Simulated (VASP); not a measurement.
**BAs with PBE: from relaxation to properties**

Aim: relax BAs with PBE, compute its properties on that cell and hold them against experiment. The steps: relaxing cell and atoms (PBE), second relaxation, density, ELF and potential (PBE), bands along the symmetry lines (PBE), density of states (PBE), zone-centre phonons (PBE), elastic constants (PBE), response to an electric field (PBE), optical spectrum (PBE), band structure (PBE + SOC), band structure (HSE06), band structure (TB-mBJ) and self-consistent run (PBE), changed input. The start is a cell from a database of measured crystal structures.

Main program and level: VASP 6.6.1; PBE; plane waves and PAW (B, As), in the first sound run; inputs show where later runs differ.

**What experiment says.**

For BAs, zinc blende (CVT-grown single crystal, 100 K), “Thermal expansion coefficients of high thermal conducting BAs and BP materials” (2019, arxiv:1906.04101) gives, by single-crystal XRD (Mo K-alpha): lattice constant a (cubic a at 100 K) 4.7741 ± 0.0015 Å.

For BAs, zinc blende (CVT-grown opaque bulk crystals, 300 K), “Optical properties of cubic boron arsenide” (2019, arxiv:1911.04914) gives, by spectroscopic ellipsometry: band gap (direct gap from square of absorption coefficient, average of two …) about 4.12 eV [Extrapolated from square of absorption coefficient from ellipsometry; average of two …].

“Basic Physical Properties of Cubic Boron Arsenide” (2019, arxiv:1911.11281) reports for BAs, zinc blende, by from C11 and literature bulk modulus (single crystal): elastic constant C12 (C12) 79.5 GPa [not measured independently; derived from C11 and the literature bulk modulus of 148 GPa]; elastic constant C44 (C44) 149 GPa at 300 K [derived from the [111] sound velocity with literature bulk modulus and density; velocity …]; bulk modulus (literature experimental value) 148 GPa [literature value quoted in a summary table].

## 1. Set-up

Before any relaxation, the start is as follows. Symmetry: F-43m, No. 216, cubic system. The conventional cell has a = 4.777 Å, b = 4.777 Å, c = 4.777 Å, α = 90.00°, β = 90.00°, γ = 90.00°. Nearest to B lie 4 As at 2.07 Å. As has 4 B at 2.07 Å nearest. Farther neighbours are not listed.

Structure file:

```xyz
2
Lattice="0.0000 2.3885 2.3885 2.3885 0.0000 2.3885 2.3885 2.3885 0.0000" Properties=species:S:1:pos:R:3 pbc="T T T"
B     0.0000    0.0000    0.0000
As    1.1943    1.1943    1.1943
```

## 2. Relaxing cell and atoms (PBE)

The start need not lie at this functional's minimum. ISIF = 3 frees volume, shape and positions, and EDIFFG sets the threshold on forces and stress at which the search stops. PBE, the usual starting point, adds the gradient of the density.

Input file INCAR:

```
SYSTEM = BAs
PREC = Accurate
ENCUT = 420
EDIFF = 1E-06
NELM = 100
ISMEAR = 0
SIGMA = 0.05
LREAL = .FALSE.
ALGO = Normal
GGA = PE
NBANDS = 10
LORBIT = 11
LWAVE = .FALSE.
LCHARG = .FALSE.
KPAR = 2
IBRION = 2
NSW = 60
ISIF = 3
EDIFFG = -0.01
```

Input file POSCAR:

```
BAs
1.0
    0.0000000000      2.3885000000      2.3885000000
    2.3885000000      0.0000000000      2.3885000000
    2.3885000000      2.3885000000      0.0000000000
B As
1 1
Direct
    0.0000000000      0.0000000000      0.0000000000
    0.2500000000      0.2500000000      0.2500000000
```

Input file KPOINTS:

```
Automatic mesh
0
Gamma
8 8 8
0 0 0
```

The projector-augmented-wave data sets are B and As (PBE family, release 64).

Run with:

```console
$ mpirun -np 2 vasp_std
```

Log:

```text
[banner, memory and clock lines left out]
running    2 mpi-ranks, on    1 nodes
 distrk:  each k-point on    1 cores,    2 groups
 distr:  one band on    1 cores,    1 groups

 POSCAR found type information on POSCAR B As
 POSCAR found :  2 types and       2 ions
 LDA part: xc-table for (Slater+PW92), standard interpolation
 POSCAR, INCAR and KPOINTS ok, starting setup
 FFT: planning ... GRIDC
 FFT: planning ... GRID_SOFT
 FFT: planning ... GRID
 WAVECAR not read
 entering main loop
       N       E                     dE             d eps       ncg     rms          rms(c)
DAV:   1     0.852799898539E+01    0.85280E+01   -0.34374E+03   580   0.598E+02
DAV:   2    -0.115164231380E+02   -0.20044E+02   -0.19462E+02   778   0.954E+01
DAV:   3    -0.120422477081E+02   -0.52582E+00   -0.52505E+00   708   0.152E+01
DAV:   4    -0.120435311671E+02   -0.12835E-02   -0.12834E-02   708   0.870E-01
DAV:   5    -0.120435331333E+02   -0.19662E-05   -0.19661E-05   682   0.326E-02    0.493E+00
DAV:   6    -0.114661749138E+02    0.57736E+00   -0.16446E+00   624   0.559E+00    0.240E+00
DAV:   7    -0.114069616108E+02    0.59213E-01   -0.19509E-01   696   0.232E+00    0.978E-01
DAV:   8    -0.114001895660E+02    0.67720E-02   -0.21046E-02   660   0.862E-01    0.101E-01
DAV:   9    -0.114004864960E+02   -0.29693E-03   -0.71086E-04   668   0.168E-01    0.597E-02
DAV:  10    -0.114006543730E+02   -0.16788E-03   -0.22355E-04   654   0.960E-02    0.137E-02
DAV:  11    -0.114006598945E+02   -0.55215E-05   -0.59063E-06   710   0.174E-02    0.116E-02
DAV:  12    -0.114006597853E+02    0.10920E-06   -0.28439E-06   642   0.970E-03
   1 F= -.11400660E+02 E0= -.11400660E+02  d E =-.114007E+02
 curvature:   0.00 expect dE= 0.000E+00 dE for cont linesearch  0.000E+00
 trial: gam= 0.00000 g(F)=  0.140E-46 g(S)=  0.253E-01 ort = 0.000E+00 (trialstep = 0.100E+01)
 search vector abs. value=  0.253E-01
 bond charge predicted
       N       E                     dE             d eps       ncg     rms          rms(c)
DAV:   1    -0.114211534872E+02   -0.20494E-01   -0.49191E-01   630   0.430E+00    0.675E-01
DAV:   2    -0.114087067172E+02    0.12447E-01   -0.22506E-02   614   0.779E-01    0.340E-01
DAV:   3    -0.114048196668E+02    0.38871E-02   -0.75306E-03   616   0.411E-01    0.103E-01
DAV:   4    -0.114045009789E+02    0.31869E-03   -0.49149E-04   674   0.124E-01    0.624E-02
DAV:   5    -0.114044851109E+02    0.15868E-04   -0.34963E-05   684   0.339E-02    0.313E-02
DAV:   6    -0.114044853935E+02   -0.28265E-06   -0.26963E-06   628   0.925E-03
   2 F= -.11404485E+02 E0= -.11404485E+02  d E =-.382561E-02
 trial-energy change:   -0.003826  1 .order   -0.004192   -0.025266    0.016882
 step:   0.5868(harm=  0.5995)  dis= 0.00000  next Energy=   -11.407999 (dE=-0.734E-02)
 bond charge predicted
       N       E                     dE             d eps       ncg     rms          rms(c)
DAV:   1    -0.114107776975E+02   -0.62926E-02   -0.85016E-02   630   0.181E+00    0.283E-01
DAV:   2    -0.114086776691E+02    0.21000E-02   -0.36497E-03   616   0.317E-01    0.143E-01
DAV:   3    -0.114080151516E+02    0.66252E-03   -0.13296E-03   612   0.172E-01    0.463E-02
DAV:   4    -0.114079692236E+02    0.45928E-04   -0.77590E-05   668   0.496E-02    0.281E-02
DAV:   5    -0.114079672423E+02    0.19812E-05   -0.64851E-06   666   0.147E-02    0.138E-02
DAV:   6    -0.114079670844E+02    0.15790E-06   -0.43808E-07   346   0.381E-03
   3 F= -.11407967E+02 E0= -.11407967E+02  d E =-.730730E-02
 curvature:  -0.30 expect dE=-0.183E-07 dE for cont linesearch -0.183E-07
 trial: gam=-0.00155 g(F)=  0.394E-46 g(S)=  0.611E-07 ort = 0.393E-04 (trialstep = 0.917E+00)
 search vector abs. value=  0.100E-09
 reached required accuracy - stopping structural energy minimisation
```

The job ended after 4.4 s (2 MPI ranks of Intel Xeon Platinum 8375C at 2.90GHz (Ice Lake), shared host; peak memory 0.26 GiB).

Lines that name or quote the potential files are left out of all logs, and their timing lines are given in words.

From OUTCAR (step 2):

```text
ion  position               nearest neighbor table
   1  0.000  0.000  0.000-   2 2.07   2 2.07   2 2.07   2 2.07
   2  0.250  0.250  0.250-   1 2.07   1 2.07   1 2.07   1 2.07

  LATTYP: Found a face centered cubic cell.
 ALAT       =     4.7770000000

 Subroutine GETGRP returns: Found 24 space group operations
 (whereof 24 operations were pure point group operations)

The static configuration has the point symmetry T_d .

 Found     29 irreducible k-points:

   k-points           NKPTS =     29   k-points in BZ     NKDIM =     29   number of bands    NBANDS=     10

   dimension x,y,z NGX =    24 NGY =   24 NGZ =   24
   dimension x,y,z NGXF=    48 NGYF=   48 NGZF=   48

   ENCUT  =  420.0 eV  30.87 Ry    5.56 a.u.   5.64  5.64  5.64*2*pi/ulx,y,z

   NELECT =       8.0000    total number of electrons

 k-points in reciprocal lattice and weights: Automatic mesh
   0.00000000  0.00000000  0.00000000       0.002
   0.12500000  0.00000000  0.00000000       0.016
   0.25000000  0.00000000  0.00000000       0.016
   0.37500000  0.00000000  0.00000000       0.016
   0.50000000  0.00000000  0.00000000       0.008
   0.12500000  0.12500000  0.00000000       0.012
   0.25000000  0.12500000  0.00000000       0.047
   0.37500000  0.12500000  0.00000000       0.047
   0.50000000  0.12500000  0.00000000       0.047
[...]
-0.37500000  0.50000000  0.12500000       0.023
  -0.25000000  0.50000000  0.25000000       0.012

 average (electrostatic) potential at core
       1 -27.0959       2 -49.0205

 E-fermi :   6.1233

 k-point     1 :       0.0000    0.0000    0.0000
  band No.  band energies     occupation
      1      -9.3220      2.00000
      2       5.8566      2.00000
      3       5.8566      2.00000
      4       5.8566      2.00000
      5       9.0961      0.00000
      6       9.0961      0.00000
      7       9.0961      0.00000
      8      10.2254      0.00000
      9      15.3182      0.00000
    ...

 k-point     2 :       0.1250    0.0000    0.0000
  band No.  band energies     occupation
      1      -9.0719      2.00000
      2       3.9131      2.00000
      3       5.4300      2.00000
      4       5.4300      2.00000
      5       9.1459      0.00000
      6       9.6585      0.00000
      7       9.6585      0.00000
      8      11.5738      0.00000
      9      16.2414      0.00000
    ...

 k-point     3 :       0.2500    0.0000    0.0000
  band No.  band energies     occupation
      1      -8.3448      2.00000
      2       0.9937      2.00000
      3       4.7354      2.00000
      4       4.7354      2.00000
      5       8.7876      0.00000
      6      10.4479      0.00000
      7      10.4479      0.00000
      8      13.5746      0.00000
      9      17.0181      0.00000
    ...

  Total        0.0009186      0.0009186      0.0009186     -0.0000000      0.0000000      0.0000000
  in kB        0.0526737      0.0526737      0.0526737     -0.0000000      0.0000000      0.0000000
  external PRESSURE =       0.0526737 kB  Pullay stress =       0.0000000 kB

  energy-cutoff  :      420.00
  volume of cell :       27.94
      direct lattice vectors                 reciprocal lattice vectors
    -0.000000000  2.408477187  2.408477187    -0.207600056  0.207600056  0.207600056
     2.408477187 -0.000000000  2.408477187     0.207600056 -0.207600056  0.207600056
     2.408477187  2.408477187  0.000000000     0.207600056  0.207600056 -0.207600056

 POSITION                                       TOTAL-FORCE (eV/Angst)
 -----------------------------------------------------------------------------------
     -0.00000      0.00000      0.00000         0.000000      0.000000      0.000000
      1.20424      1.20424      1.20424        -0.000000     -0.000000     -0.000000
 -----------------------------------------------------------------------------------
    total drift:                                0.000000      0.000000      0.000000

  FREE ENERGIE OF THE ION-ELECTRON SYSTEM (eV)
  ---------------------------------------------------
  free  energy   TOTEN  =       -11.4079670844 eV

  energy  without entropy=      -11.4079670844  energy(sigma->0) =      -11.40796708

 reached required accuracy - stopping structural energy minimisation

 total charge
# of ion       s       p       d       tot
------------------------------------------
    1        0.656   1.153   0.000   1.809
    2        1.173   1.643   0.084   2.900
--------------------------------------------------
tot          1.830   2.796   0.084   4.709

[... 3 further parts left out ...]
```

The gap is read on the k-mesh alone, so it is an upper bound where the band edges lie off the mesh. The run keeps the 24 symmetry operations of its start, so it cannot find a distortion of lower symmetry.

Step by step:

| step | energy less that of the first step (eV) | largest force (eV/Å) | pressure (GPa) | volume (Å³) |
| --- | --- | --- | --- | --- |
| 1 | 0.0000 | 0.0000 | 3.47 | 27.25 |
| 2 | -0.0038 | 0.0000 | -2.22 | 28.43 |
| 3 | -0.0073 | 0.0000 | 0.01 | 27.94 |

| conventional cell, symmetrised | before | after | change |
| --- | --- | --- | --- |
| a (Å) | 4.777 | 4.817 | +0.8 % |
| b (Å) | 4.777 | 4.817 | +0.8 % |
| c (Å) | 4.777 | 4.817 | +0.8 % |
| volume (Å³/atom) | 13.63 | 13.97 | +2.5 % |

The relaxed structure:

```xyz
2
Lattice="0.0000 2.4085 2.4085 2.4085 0.0000 2.4085 2.4085 2.4085 0.0000" Properties=species:S:1:pos:R:3 pbc="T T T"
B     0.0000    0.0000    0.0000
As    1.2042    1.2042    1.2042
```

This step gave:

```yaml
electrons: 8
bands: 10
irreducible_k_points: 29
symmetry_operations: 24
free_energy_toten: -11.41 eV
fermi_energy: 6.123 eV
pressure: 0.005267 GPa
metallic: no
valence_top_at_k: 0, 0, 0
conduction_bottom_at_k: 0.375, 0.375, 0
least_direct_gap_at_k: 0, 0, 0
scf_cycles_over_all_ionic_steps: 24
gap_on_the_k_mesh: 1.209 eV
least_direct_gap_on_the_k_mesh: 3.239 eV
```

It ends with forces that vanish by symmetry and a pressure of 0.01 GPa. The volume lies +2.5 % from that of the database's start.

## 3. Second relaxation

A relaxation keeps the plane waves of the cell it began with, so it is repeated from the new cell, on a basis made for it.

INCAR is that of step 2.

Input file POSCAR:

```
BAs
1.0
    0.0000000000      2.4084771865      2.4084771865
    2.4084771865      0.0000000000      2.4084771865
    2.4084771865      2.4084771865      0.0000000000
B As
1 1
Direct
    0.0000000000      0.0000000000      0.0000000000
    0.2500000000      0.2500000000      0.2500000000
```

KPOINTS is that of step 2.

Run with:

```console
$ mpirun -np 2 vasp_std
```

Log:

```text
[... set-up lines as in an earlier step ...]
 entering main loop
       N       E                     dE             d eps       ncg     rms          rms(c)
DAV:   1     0.913242503153E+01    0.91324E+01   -0.34273E+03   588   0.605E+02
DAV:   2    -0.114143546858E+02   -0.20547E+02   -0.19547E+02   796   0.948E+01
DAV:   3    -0.120014543037E+02   -0.58710E+00   -0.58419E+00   682   0.157E+01
DAV:   4    -0.120033408723E+02   -0.18866E-02   -0.18864E-02   714   0.971E-01
DAV:   5    -0.120033434594E+02   -0.25871E-05   -0.25871E-05   682   0.364E-02    0.476E+00
DAV:   6    -0.114673963539E+02    0.53595E+00   -0.15684E+00   624   0.537E+00    0.232E+00
DAV:   7    -0.114140435288E+02    0.53353E-01   -0.17602E-01   708   0.221E+00    0.958E-01
DAV:   8    -0.114076312619E+02    0.64123E-02   -0.20463E-02   628   0.847E-01    0.984E-02
DAV:   9    -0.114079247835E+02   -0.29352E-03   -0.72742E-04   658   0.166E-01    0.573E-02
DAV:  10    -0.114080951042E+02   -0.17032E-03   -0.22570E-04   632   0.961E-02    0.134E-02
DAV:  11    -0.114081009560E+02   -0.58518E-05   -0.64005E-06   720   0.179E-02    0.110E-02
DAV:  12    -0.114081009445E+02    0.11456E-07   -0.29587E-06   632   0.987E-03
   1 F= -.11408101E+02 E0= -.11408101E+02  d E =-.114081E+02
 curvature:   0.00 expect dE= 0.000E+00 dE for cont linesearch  0.000E+00
 trial: gam= 0.00000 g(F)=  0.183E-46 g(S)=  0.482E-08 ort = 0.000E+00 (trialstep = 0.100E+01)
 search vector abs. value=  0.492E-08
 reached required accuracy - stopping structural energy minimisation
```

It took 2.4 s on 2 MPI ranks; peak memory 0.25 GiB.

Parts of OUTCAR (step 3):

```text
  LATTYP: Found a face centered cubic cell.
 ALAT       =     4.8169543730

The static configuration has the point symmetry T_d .

 Found     29 irreducible k-points:

   ENCUT  =  420.0 eV  30.87 Ry    5.56 a.u.   5.69  5.69  5.69*2*pi/ulx,y,z

   NELECT =       8.0000    total number of electrons

 E-fermi :   6.1233

 k-point     1 :       0.0000    0.0000    0.0000
  band No.  band energies     occupation
      1      -9.3219      2.00000
      2       5.8567      2.00000
      3       5.8567      2.00000
      4       5.8567      2.00000
      5       9.0962      0.00000
      6       9.0962      0.00000
      7       9.0962      0.00000
      8      10.2254      0.00000
      9      15.3178      0.00000
    ...

 k-point     2 :       0.1250    0.0000    0.0000
  band No.  band energies     occupation
      1      -9.0718      2.00000
      2       3.9131      2.00000
      3       5.4300      2.00000
      4       5.4300      2.00000
      5       9.1460      0.00000
      6       9.6586      0.00000
      7       9.6586      0.00000
      8      11.5738      0.00000
      9      16.2411      0.00000
    ...

  Total        0.0002581      0.0002581      0.0002581      0.0000000     -0.0000000      0.0000000
  in kB        0.0148021      0.0148021      0.0148021      0.0000000     -0.0000000      0.0000000
  external PRESSURE =       0.0148021 kB  Pullay stress =       0.0000000 kB

  energy-cutoff  :      420.00
  volume of cell :       27.94
      direct lattice vectors                 reciprocal lattice vectors
     0.000000000  2.408477186  2.408477186    -0.207600057  0.207600057  0.207600057
     2.408477186  0.000000000  2.408477186     0.207600057 -0.207600057  0.207600057
     2.408477186  2.408477186  0.000000000     0.207600057  0.207600057 -0.207600057

 POSITION                                       TOTAL-FORCE (eV/Angst)
 -----------------------------------------------------------------------------------
      0.00000      0.00000      0.00000         0.000000      0.000000      0.000000
      1.20424      1.20424      1.20424        -0.000000     -0.000000     -0.000000
 -----------------------------------------------------------------------------------
    total drift:                                0.000000      0.000000      0.000000

  FREE ENERGIE OF THE ION-ELECTRON SYSTEM (eV)
  ---------------------------------------------------
  free  energy   TOTEN  =       -11.4081009445 eV

  energy  without entropy=      -11.4081009445  energy(sigma->0) =      -11.40810094

 total charge
# of ion       s       p       d       tot
------------------------------------------
    1        0.656   1.153   0.000   1.809
    2        1.173   1.643   0.084   2.900
--------------------------------------------------
tot          1.830   2.795   0.084   4.709

[... 5 parts as in an earlier step ...]

[... 6 further parts left out ...]
```

CONTCAR:

```
BAs
   1.00000000000000
     0.0000000000000000    2.4084771864999999    2.4084771864999999
     2.4084771864999999    0.0000000000000000    2.4084771864999999
     2.4084771864999999    2.4084771864999999    0.0000000000000000
  B               As
     1     1
Direct
     0.0000000000000000    0.0000000000000000    0.0000000000000000
     0.2500000000000000    0.2500000000000000    0.2500000000000000
```

Little changed from the start: no atom moved by 0.005 Å and no cell edge by 0.1 %.

Numbers from this step:

| Quantity | Value |
| --- | --- |
| pressure | 0.001480 GPa |
| SCF cycles over all ionic steps | 12 |

It ends with forces that vanish by symmetry and a pressure of 0.00 GPa. The volume moved by under 0.01 %: the run met its threshold at the first step.

(Continued in part 2 of 9.)

[Lines on the potential files, build, host, timing and source positions are cut from VASP's logs without a mark.]

[Logs are printed without paths, hosts, clocks, repeated set-up lines and the standing remarks that a program may print on its own settings, such as how far it seeks lower states.]

[Hosts, paths, dates, database ids (printed as entryN), source tags and the programs' standing remarks are cut or masked in the printed files.]

[A measured line is paired with the nearest computed mode of its activity, which favours agreement.]

[In band tables of VASP the shares of atoms and orbitals are scaled to a sum of 1 inside the atoms' spheres.]
